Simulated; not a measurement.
## ScGa3: single point with RPBE

ScGa3:

```
CELL_PARAMETERS angstrom
4.09500 0.00000 0.00000
0.00000 4.09500 0.00000
0.00000 0.00000 4.09500
ATOMIC_POSITIONS crystal
Ga 0.50000 0.50000 0.00000
Ga 0.50000 0.00000 0.50000
Ga 0.00000 0.50000 0.50000
Sc 0.00000 0.00000 0.00000
```

| Item | Value |
| --- | --- |
| Program | unnamed code |
| Task | single point |
| Functional | RPBE |
| Potentials or basis | built-in PAW |
| Cutoff | 420 eV (not typed: the program's choice for these potentials) |
| k mesh | 7 × 7 × 7 |
| Occupations | gaussian, width 0.02 eV |
| Spin | no spin polarisation |

```yaml
Pressure: 3.6 GPa
Band_gap_on_the_k_mesh: none (metal or under the smearing width)
```

Levels at points of the mesh, in eV from the Fermi level:
```
           k point  band 21  band 22  band 23  band 24  band 25  band 26  band 27  band 28  band 29  band 30
(0.00, 0.00, 0.00)    -3.13    -3.13    -1.96    -1.96    -1.96     1.75     1.75     1.75     3.05     3.56
```

It took 1.4 s on 2 threads of Arm Neoverse V2, with other jobs on the host, peak memory 0.35 GiB.

Caveat: the PAW data sets come from PBE, with cores solved anew for the run's functional, which leaves a small shift of forces and pressure.
